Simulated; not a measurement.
# MgZnO2 (P3m1): a series of runs

One crystal, MgZnO2, is run at these levels: PBE; tasks: single point.

All numbers are computed with an electronic-structure code; they aren't measurements. Logs are shortened: lines on timing, memory, paths and dates and some standing lists are left out, and cuts for length are marked.

### Step 1. Starting point

Symmetry: P3m1, No. 156, trigonal system. Conventional cell: a = 3.306 Å, b = 3.306 Å, c = 5.209 Å, α = 90.00°, β = 90.00°, γ = 120.00°. Around Zn (site symmetry 3m) lie 4 O at 2.01 Å. Mg (site symmetry 3m) is surrounded by 4 O at 1.99 to 2.01 Å. O (site symmetry 3m) has 3 Mg at 1.99 Å and 1 Zn at 2.01 Å as nearest neighbours. O (site symmetry 3m) has 3 Zn at 2.01 Å and 1 Mg at 2.01 Å as nearest neighbours.

The cell comes from a database or a generator and needn't be the stable form of this composition.

### Step 2. Single point, PBE, 11.58 Å³/atom (volume scaled by 0.94)

input.yaml reads:

```yaml
crystal:
  lattice:
    - [3.2382189873, 0.0, 0.0]
    - [-1.6191094936, 2.804379906, 0.0]
    - [0.0, 0.0, 5.1027619989]
  atoms:
    - { symbol: Zn, position: [0.6666666667, 0.3333333333, 0.003184] }
    - { symbol: Mg, position: [0.3333333333, 0.6666666667, 0.49674] }
    - { symbol: O, position: [0.6666666667, 0.3333333333, 0.389344] }
    - { symbol: O, position: [0.3333333333, 0.6666666667, 0.882732] }
kpoints:
  mp_grid: { grid: [9, 9, 5] }
scf:
  occupations: { method: fermi_dirac, width: 0.05 }
hamiltonian:
  xc: pbe
  pseudopotentials: { kind: all_electron, lapw: { basis_error: 0.001 } }
output:
  forces: true
  stress: true
  eigenvalues: true
```

Potentials or basis: all-electron LAPW, scalar-relativistic.

Run with:

```sh
$ dft run input.yaml --threads 2 --pin off --max-ram 6144MiB --backend cpu --events-out ev --progress --plain --runs-dir out
```

The log of the run:

```text
Warning: RAYON_NUM_THREADS=2 ignored (pool sized by the plan → 2); use --threads N
LAPW: plane waves up to 10.644 Å⁻¹, error target 1.0e-3 eV per atom; small_component_spin mean_spin; O in spheres of 0.883 Å, 8 of its electrons in bands, Dirac shells []; Mg in spheres of 1.065 Å, 10 of its electrons in bands, Dirac shells []; Zn in spheres of 1.085 Å, 20 of its electrons in bands, Dirac shells [] (how accurate: hamiltonian.pseudopotentials.lapw.basis_error, Limitations)
Engine: dft, aarch64-unknown-linux-gnu
Pseudopotentials: kind: all_electron
Pseudopotential: Zn, LAPW, valence charge 20, lapw/all_electron/scalar/gaussian/Zn, Koelling and Harmon's equation, gaussian nucleus
Pseudopotential: Mg, LAPW, valence charge 10, lapw/all_electron/scalar/gaussian/Mg, Koelling and Harmon's equation, gaussian nucleus
Pseudopotential: O, LAPW, valence charge 8, lapw/all_electron/scalar/gaussian/O, Koelling and Harmon's equation, gaussian nucleus
Functional definition: PBE
  parameter kappa = 0.804
  parameter beta = 0.06672455060314922
  exchange = pbe_x(kappa = kappa, mu = beta*pi^2/3)
  correlation = pbe_c(beta = beta)
Crystal: 4 atoms, lattice volume = 46.339 Å³
Basis set: ecut = 431.63068500556795 eV, 965 PW (Γ), exchange–correlation at level 2
Bands: 28, of which v1, the nominal top of the filled ones, is band 23 counted from 1 (22 counted from 0)
Symmetry: 6 space group operations
Space group: P3m1 (ITA 156), of the structure as read, at distance tolerance 3.6e-5 Å
k-points: 50 of 405 (time reversal used)
Non-local potential: Zn, projectors of the file, none
Non-local potential: Mg, projectors of the file, none
Non-local potential: O, projectors of the file, none
Initial density: superposition of atomic densities (chi_scale 0.1, normalization cell, long waves kept (reshape's long-wave potential 0.11 eV rms))
Initial wavefunctions: plane waves of lowest kinetic energy (no species holds an atomic orbital)
Functional: x = pbe(κ = 0.804, μ = 0.2195149727645171), c = pbe(β = 0.06672455060314922)
iter 1 solved again at ethr=1.87e-2 eV; its pass at ethr=1.00e-1 eV (dr2=8.62e0 eV) is discarded
SCF iter   1: F=—  HF=-58428.191361 eV  |F-HF|=—  |Δ(HF+E_count)|=         —  Δρ=1.22e-1  dr2=8.62e0  ethr=1.87e-2  ⟨swp⟩=2.0  Hψ=8863  notcnv=0
preconditioner: auto → Resta (q_TF=auto, 2.725 Å⁻¹)  ε∞=4.6  [insulator: Δε(μ)=2.144 eV  Ē_g=14.631 eV  σ=0.050 eV  W_gap=1.00  n_scr=22 (ndim 8)  ℏωp=27.8 eV  f_vac=0.000  D(μ)=0.00/eV (n_scr^D=0)  ε∞_Penn≈4.6]
iter 2 solved again at ethr=6.21e-4 eV; its pass at ethr=1.87e-2 eV (dr2=2.86e-1 eV) is discarded
SCF iter   2: F=—  HF=-58424.497593 eV  |F-HF|=—  |Δ(HF+E_count)|=    3.69e0  Δρ=2.66e-2  dr2=2.85e-1  ethr=6.21e-4  ⟨swp⟩=2.0  Hψ=7407  notcnv=0
SCF iter   3: F=—  HF=-58424.335108 eV  |F-HF|=—  |Δ(HF+E_count)|=   1.62e-1  Δρ=2.78e-2  dr2=5.24e-1  ethr=6.20e-4  ⟨swp⟩=3.0  Hψ=4432  notcnv=0
SCF iter   4: F=—  HF=-58424.403780 eV  |F-HF|=—  |Δ(HF+E_count)|=         —  Δρ=1.01e-2  dr2=6.53e-2  ethr=6.20e-4  ⟨swp⟩=2.9  Hψ=4408  notcnv=0
the basis was enlarged: its passes take 827.5 KiB over the memory plan, 2 of 2 planned eigensolver slots
SCF iter   5: F=—  HF=-58424.277997 eV  |F-HF|=—  |Δ(HF+E_count)|=   1.26e-1  Δρ=4.05e-3  dr2=6.10e-3  ethr=1.42e-4  ⟨swp⟩=3.0  Hψ=4451  notcnv=0
SCF iter   6: F=—  HF=-58424.271855 eV  |F-HF|=—  |Δ(HF+E_count)|=   6.14e-3  Δρ=8.14e-4  dr2=4.79e-4  ethr=1.33e-5  ⟨swp⟩=3.0  Hψ=4605  notcnv=0
SCF iter   7: F=—  HF=-58424.272264 eV  |F-HF|=—  |Δ(HF+E_count)|=   4.09e-4  Δρ=3.38e-4  dr2=9.15e-5  ethr=1.04e-6  ⟨swp⟩=3.0  Hψ=4206  notcnv=0
SCF iter   8: F=—  HF=-58424.272305 eV  |F-HF|=—  |Δ(HF+E_count)|=   4.14e-5  Δρ=1.20e-4  dr2=8.30e-6  ethr=1.99e-7  ⟨swp⟩=3.0  Hψ=4437  notcnv=0
SCF iter   9: F=—  HF=-58424.272308 eV  |F-HF|=—  |Δ(HF+E_count)|=   2.30e-6  Δρ=7.11e-5  dr2=2.61e-6  ethr=1.80e-8  ⟨swp⟩=3.0  Hψ=4358  notcnv=0
SCF iter  10: F=—  HF=-58424.272307 eV  |F-HF|=—  |Δ(HF+E_count)|=   1.02e-6  Δρ=2.29e-5  dr2=2.43e-7  ethr=5.68e-9  ⟨swp⟩=2.3  Hψ=4031  notcnv=0
SCF iter  11: F=-58424.272307 eV  HF=-58424.272307 eV  |F-HF|=1.70e-8  |Δ(HF+E_count)|=   3.60e-7  Δρ=9.88e-6  dr2=3.63e-8  ethr=5.28e-10  ⟨swp⟩=3.0  Hψ=4455  notcnv=0
SCF 1 converged in 11 iterations: F = -58424.272307 eV  dr2 = 3.63e-8
SCF converged after 11 iterations
Free energy (F): -58424.272307 eV
Harris-Foulkes:  -58424.272307 eV  (|F-HF|=1.70e-8)
Internal energy: -58424.272307 eV  (E = F + TS)
E sigma→0 (E₀):  -58424.272307 eV
Fermi energy:    8.458019 eV
--- Per-component energies (eV) ---
  E_band       = -2902.371877
  E_kinetic    = 59330.295566
  E_xc         = -2868.431443
  E_electrostatic = -114886.136430  (all electrons and nuclei)
  E_smearing   = -0.000000  (= −TS)
  E_closure    = 0.000000  (closes the sum)
  E_atoms      = -58403.611342  (free atoms, spherical and without spin; not in F)
  Σ components = -58424.272307   (vs F -58424.272307, Δ=0.00e0)
  Basis errors (estimates in eV, not in F): energy 3.4e-4 per atom: plane waves 3.0e-4 (1.8e-4 summed), levels above the bands 2.7e-100, relativity 1.4e-7, radial functions 4.2e-5, core shells 1.6e-9; eigenvalues (radial functions only) 3.1e-6; not estimated: angular momenta, meshes, grids; target (lapw.basis_error) 1.0e-3; muffin-tin radii O 0.883 Å, Mg 1.065 Å, Zn 1.085 Å
--- Forces (eV/Å), atoms counted from 1 ---
  atom   1  Zn    -0.00000000     0.00000000     0.00120701
  atom   2  Mg    -0.00000000    -0.00000000    -0.01484012
  atom   3  O      0.00000000     0.00000000     0.05423252
  atom   4  O      0.00000000     0.00000000    -0.04066505
  max |Σ_I F_I| component: 6.56e-5 eV/Å
--- Stress (GPa, compression-positive) ---
        7.847501      -0.000000      -0.000000
       -0.000000       7.847501      -0.000000
       -0.000000       0.000000       7.317895
  P = ⅓ Tr σ = 7.6710 GPa (76.710 kbar)
--- Band table (eV; the first three rows and the last of 50) ---
  k-point 0: bands = ["-496.8473", "-496.3098", "-115.6542", "-69.8490", "-69.8408", "-69.8408", "-65.0533", "-31.8350", "-31.8025", "-31.8025", "-10.0685", "-9.1895", "2.1608", "2.1608", "2.4848", "3.0231", "3.2622", "3.2622", "6.0763", "6.0763", "7.2171", "7.4647", "7.4647", "9.3447", "14.4215", "16.5622", "20.9850", "20.9850"]
  k-point 1: bands = ["-496.8473", "-496.3098", "-115.6542", "-69.8490", "-69.8408", "-69.8408", "-65.0533", "-31.8350", "-31.8025", "-31.8025", "-10.0062", "-9.2601", "2.1599", "2.1599", "2.2932", "3.2551", "3.2551", "3.3283", "6.1056", "6.1056", "6.7569", "7.4472", "7.4472", "10.0053", "13.9125", "17.0761", "20.8774", "20.8774"]
  k-point 2: bands = ["-496.8473", "-496.3098", "-115.6542", "-69.8490", "-69.8408", "-69.8408", "-65.0533", "-31.8351", "-31.8025", "-31.8025", "-9.8680", "-9.4118", "2.1236", "2.1583", "2.1583", "3.2438", "3.2438", "3.7175", "6.1544", "6.1544", "6.1810", "7.4174", "7.4174", "11.1639", "12.9088", "18.2486", "19.8960", "20.7352"]
  k-point 49: bands = ["-496.8473", "-496.3098", "-115.6541", "-69.8488", "-69.8425", "-69.8423", "-65.0511", "-31.8308", "-31.8304", "-31.8211", "-9.3030", "-8.9482", "2.3093", "2.5426", "2.6979", "3.0625", "3.2265", "3.5988", "4.1567", "4.8036", "5.3761", "6.1833", "6.5299", "15.3595", "15.7986", "16.0182", "16.4918", "17.0612"]
```

Wall time 42 s (2 threads of Arm Neoverse V1, shared host); peak memory 0.5 GiB.

What came out:

```yaml
Free_energy: -58424.2723 eV
Pressure: 7.7 GPa
Largest_force: 0.054 eV/Å
Band_gap_on_the_k_mesh: 1.88 eV, direct
```

### Step 3. Single point, PBE, 11.83 Å³/atom (volume scaled by 0.96)

Changes to input.yaml since step 2:

```diff
@@ -2,5 +2,5 @@
   lattice:
-    - [3.2382189873, 0.0, 0.0]
-    - [-1.6191094936, 2.804379906, 0.0]
-    - [0.0, 0.0, 5.1027619989]
+    - [3.2610240978, 0.0, 0.0]
+    - [-1.6305120488, 2.824129711, 0.0]
+    - [0.0, 0.0, 5.1386981266]
   atoms:
```

Potentials or basis: all-electron LAPW, scalar-relativistic.

Run with:

```sh
$ dft run input.yaml --threads 2 --pin off --max-ram 6144MiB --backend cpu --events-out ev --progress --plain --runs-dir out
```

Run time: 43 s. Hardware: 2 threads of Arm Neoverse V1, shared host; peak memory 0.5 GiB.

Results (log left out):

```yaml
Free_energy: -58424.3098 eV
Pressure: 4.6 GPa
Largest_force: 0.025 eV/Å
Band_gap_on_the_k_mesh: 1.83 eV, direct
```

### Step 4. Single point, PBE, 12.08 Å³/atom (volume scaled by 0.98)

Changes to input.yaml since step 3:

```diff
@@ -2,5 +2,5 @@
   lattice:
-    - [3.2610240978, 0.0, 0.0]
-    - [-1.6305120488, 2.824129711, 0.0]
-    - [0.0, 0.0, 5.1386981266]
+    - [3.2835146298, 0.0, 0.0]
+    - [-1.6417573149, 2.8436070831, 0.0]
+    - [0.0, 0.0, 5.1741385439]
   atoms:
```

Run with:

```sh
$ dft run input.yaml --threads 2 --pin off --max-ram 6144MiB --backend cpu --events-out ev --progress --plain --runs-dir out
```

Wall time 42 s (2 threads of Arm Neoverse V1, shared host); peak memory 0.51 GiB.

The run converged. Its results:

* Free energy: -58424.3293 eV
* Pressure: 1.8 GPa
* Largest force: 0.022 eV/Å
* Band gap on the k mesh: 1.78 eV, direct

### Step 5. Single point, PBE, 12.32 Å³/atom

Changes to input.yaml since step 4:

```diff
@@ -2,5 +2,5 @@
   lattice:
-    - [3.2835146298, 0.0, 0.0]
-    - [-1.6417573149, 2.8436070831, 0.0]
-    - [0.0, 0.0, 5.1741385439]
+    - [3.3057012125, 0.0, 0.0]
+    - [-1.6528506062, 2.8628212273, 0.0]
+    - [0.0, 0.0, 5.2091]
   atoms:
```

Run with:

```sh
$ dft run input.yaml --threads 2 --pin off --max-ram 6144MiB --backend cpu --events-out ev --progress --plain --runs-dir out
```

Wall time 42 s (2 threads of Arm Neoverse V1, shared host); peak memory 0.51 GiB.

The run converged. Its results:

* Free energy: -58424.3325 eV
* Pressure: -0.7 GPa
* Largest force: 0.032 eV/Å
* Band gap on the k mesh: 1.73 eV, direct

### Step 6. Single point, PBE, 12.57 Å³/atom (volume scaled by 1.02)

Changes to input.yaml since step 5:

```diff
@@ -2,5 +2,5 @@
   lattice:
-    - [3.3057012125, 0.0, 0.0]
-    - [-1.6528506062, 2.8628212273, 0.0]
-    - [0.0, 0.0, 5.2091]
+    - [3.3275939115, 0.0, 0.0]
+    - [-1.6637969557, 2.8817808608, 0.0]
+    - [0.0, 0.0, 5.2435983564]
   atoms:
```

Potentials or basis: all-electron LAPW, scalar-relativistic.

Run with:

```sh
$ dft run input.yaml --threads 2 --pin off --max-ram 6144MiB --backend cpu --events-out ev --progress --plain --runs-dir out
```

It took 42 s on 2 threads of Arm Neoverse V1, shared host; peak memory 0.5 GiB.

It converged, with:

- Free energy: -58424.3210 eV
- Pressure: -3.0 GPa
- Largest force: 0.049 eV/Å
- Band gap on the k mesh: 1.68 eV, direct

### Step 7. Single point, PBE, 12.82 Å³/atom (volume scaled by 1.04)

Changes to input.yaml since step 6:

```diff
@@ -2,5 +2,5 @@
   lattice:
-    - [3.3275939115, 0.0, 0.0]
-    - [-1.6637969557, 2.8817808608, 0.0]
-    - [0.0, 0.0, 5.2435983564]
+    - [3.3492022697, 0.0, 0.0]
+    - [-1.6746011348, 2.9004942479, 0.0]
+    - [0.0, 0.0, 5.2776486504]
   atoms:
```

Run with:

```sh
$ dft run input.yaml --threads 2 --pin off --max-ram 6144MiB --backend cpu --events-out ev --progress --plain --runs-dir out
```

Run time: 42 s. Hardware: 2 threads of Arm Neoverse V1, shared host; peak memory 0.5 GiB.

It converged, with:

* Free energy: -58424.2964 eV
* Pressure: -5.0 GPa
* Largest force: 0.068 eV/Å
* Band gap on the k mesh: 1.64 eV, direct

### Step 8. Single point, PBE, 13.06 Å³/atom (volume scaled by 1.06)

Changes to input.yaml since step 7:

```diff
@@ -2,5 +2,5 @@
   lattice:
-    - [3.3492022697, 0.0, 0.0]
-    - [-1.6746011348, 2.9004942479, 0.0]
-    - [0.0, 0.0, 5.2776486504]
+    - [3.3705353434, 0.0, 0.0]
+    - [-1.6852676716, 2.9189692317, 0.0]
+    - [0.0, 0.0, 5.3112651533]
   atoms:
```

Run with:

```sh
$ dft run input.yaml --threads 2 --pin off --max-ram 6144MiB --backend cpu --events-out ev --progress --plain --runs-dir out
```

It took 42 s on 2 threads of Arm Neoverse V1, shared host; peak memory 0.5 GiB.

Results (log left out):

```
Free energy            : -58424.2600 eV
Pressure               : -6.8 GPa
Largest force          : 0.085 eV/Å
Band gap on the k mesh : 1.59 eV, direct
```

### Step 9. The reference run

An earlier run on the cell as given: functional PBE; potentials or basis all-electron LAPW, scalar-relativistic; cutoff 413 eV (chosen from the basis error); basis error allowed 0.001 eV/atom; k mesh 9 × 9 × 5; occupations fermi-dirac, width 0.05 eV; no spin polarisation.

* Pressure: -0.7 GPa
* Largest force: 0.032 eV/Å
* Band gap on the k mesh: 1.73 eV, direct
* Loewdin charges: Zn +1.40; Mg +1.54; O -1.34, -1.26 e
